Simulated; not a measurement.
## RbAu: the effect of functional

Crystal: RbAu.

```
Au Rb
1.0
     4.17837    0.00000    0.00000
     0.00000    4.17837    0.00000
     0.00000    0.00000    4.17837
Au Rb
1 1
Direct
  0.00000 0.00000 0.00000
  0.50000 0.50000 0.50000
```

The cell isn't the ideal one: volume scaled by 1.06.

Alike in all runs:

```yaml
Program: an electronic-structure code
Task: single point
Potentials_or_basis: built-in PAW
k_mesh: 7 × 7 × 7
Occupations: fermi-dirac, width 0.05 eV
Spin: no spin polarisation
```

```tsv
functional	cutoff	gap on the mesh (eV)	pressure (GPa)
LDA	420 eV (not typed: the program's choice for these potentials)	?	?
PBEsol	420 eV (not typed: the program's choice for these potentials)	1.09	-1.4
r2SCAN	500 eV (not typed: the program's choice for these potentials)	1.41	-0.8
```

What does the run with functional LDA give?

gap on the mesh 1.07 eV; pressure -2.8 GPa.

Caveats: odd divisions of the mesh miss points on the zone boundary, where band edges often lie, so the gap on the mesh can be too wide; spin-orbit coupling is left out, which moves the levels of the heavy elements; the PAW data sets come from PBE, with cores solved anew for the run's functional, which leaves a small shift of forces and pressure.

A k mesh can miss the band edges.

Runs at the PBE level aren't shown here.

Wall time of the runs with 2 atoms in the input: LDA single point, 0.88 s; r2SCAN single point, 2.8 s; PBEsol single point, 5 s. They ran on 2 threads of Intel Xeon Platinum 8259CL (Skylake/Cascade Lake). Each time covers all that its run computed. The hosts were shared, and the program was a development build.
